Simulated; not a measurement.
# MgBr2: properties at the relaxed cell

One table from this session's results is given with a row withheld; the runs are named, their logs left out.

The COD entry's cell or inner coordinates are ideal or old and differ from later refinements, so a difference from it is no clean test against experiment.

Program: an electronic-structure code. Level of theory: DFT PBE+D3(BJ), scalar-relativistic, plane waves, PAW. These are calculated values, not measurements.

1 further run of the same task is left out (set aside as unsound or not needed).

## Starting point

It takes space group P-3m1 (No. 164, trigonal). The conventional cell has a = 3.820 Å, b = 3.820 Å, c = 6.277 Å, α = 90.00°, β = 90.00°, γ = 120.00°. Mg (site symmetry -3m) has 6 Br at 2.67 Å as nearest neighbours. Br (site symmetry 3m) has 3 Mg at 2.67 Å as nearest neighbours.

As a file:

```cif
data_structure
_symmetry_space_group_name_H-M 'P-3m1'
_symmetry_Int_Tables_number 164
_cell_length_a 3.8199
_cell_length_b 3.8199
_cell_length_c 6.2772
_cell_angle_alpha 90.000
_cell_angle_beta 90.000
_cell_angle_gamma 120.000
_cell_volume 79.32
loop_
_atom_site_label
_atom_site_type_symbol
_atom_site_symmetry_multiplicity
_atom_site_Wyckoff_symbol
_atom_site_fract_x
_atom_site_fract_y
_atom_site_fract_z
_atom_site_occupancy
Mg1 Mg 1 a 0.00000 0.00000 0.00000 1
Br1 Br 2 d 0.33333 0.66667 0.24074 1
```

It is the result of an earlier relaxation at this level (volume 26.44 Å³/atom; gap on the mesh: 4.37 eV).

The first run:

input.yaml

```yaml
crystal:
  lattice:
    - [3.7812646093, 0.0, 0.0]
    - [-1.8906323047, 3.2746712101, 0.0]
    - [0.0, 0.0, 6.2138352884]
  atoms:
    - { symbol: Mg, position: [0.0, 0.0, 0.0] }
    - { symbol: Br, position: [0.3333333333, 0.6666666667, 0.2407428436] }
    - { symbol: Br, position: [0.6666666667, 0.3333333333, 0.7592571564] }
basis:
  ecutwfc: 420
kpoints:
  mp_grid: { grid: [9, 9, 4] }
hamiltonian:
  xc: pbe
  dispersion: d3bj
scf:
  occupations: { method: gaussian, width: 0.02 }
output:
  forces: true
  stress: true
  eigenvalues: true
relax:
  adjacent_minimum: "off"
  f_tol: 0.01
  max_steps: 30
  cell: { stress_tol: 0.1, fix: [volume] }
```

The run is started by

```console
$ dft run input.yaml --threads 1 --pin off --max-ram 2560MiB --backend cpu --events-out ev --progress --plain --runs-dir out
```

Steps of the session up to this table: Volume × 0.97; The cell scaled to 1.03 of its volume; The cell scaled to 0.94 of its volume; Volume × 1.06; Point at V/V0 = 0.91; The cell scaled to 1.10 of its volume; Point at V/V0 = 0.88.

One of the session's tables, all rows but one given; the rest of the session is left out.

It belongs to the step «Energy against volume». 

| volume (Å³/atom) | energy above the lowest point (meV/atom) | pressure (GPa) | gap on the mesh (eV) |
| --- | --- | --- | --- |
| 23.268 | 31.3 | 3.82 | 4.49 |
| 24.061 | 15.9 | 2.47 | 4.42 |
| 24.854 | ? | ? | ? |
| 25.647 | 1.4 | 0.62 | 4.38 |
| 26.441 | 0.0 | 0.00 | 4.37 |
| 27.234 | 1.1 | -0.44 | 4.38 |
| 28.027 | 4.0 | -0.76 | 4.42 |
| 29.085 | 9.3 | -0.89 | 4.46 |

Estimate the missing values for volume (Å³/atom) = 24.854.

Worked estimate for «energy above the lowest point (meV/atom)». A straight line through the neighbours (24.061, 15.9) and (25.647, 1.4) gives 15.9 + (1.4 − 15.9) × (24.854 − 24.061) / (25.647 − 24.061) = 8.7; a parabola fitted to 4 rows on both sides gives 6.3.

**Answer.** energy above the lowest point (meV/atom): 6.4; pressure (GPa): 1.42; gap on the mesh (eV): 4.39. In «energy above the lowest point (meV/atom)» the line misses by +2.3 and the parabola by -0.1.

Cost: 9 of the runs behind this (inputs of 3 atoms) took 7.6 to 49 s of wall time each (median 11 s), on one thread of Intel Xeon Platinum 8488C (Sapphire Rapids). For example: PBE+D3(BJ) fixed-volume relaxation (7 runs), 7.6 to 13 s each; PBE+D3(BJ) cell relaxation, 13 s. Each time covers all that its run computed. The hosts were shared, and the program was a development build.
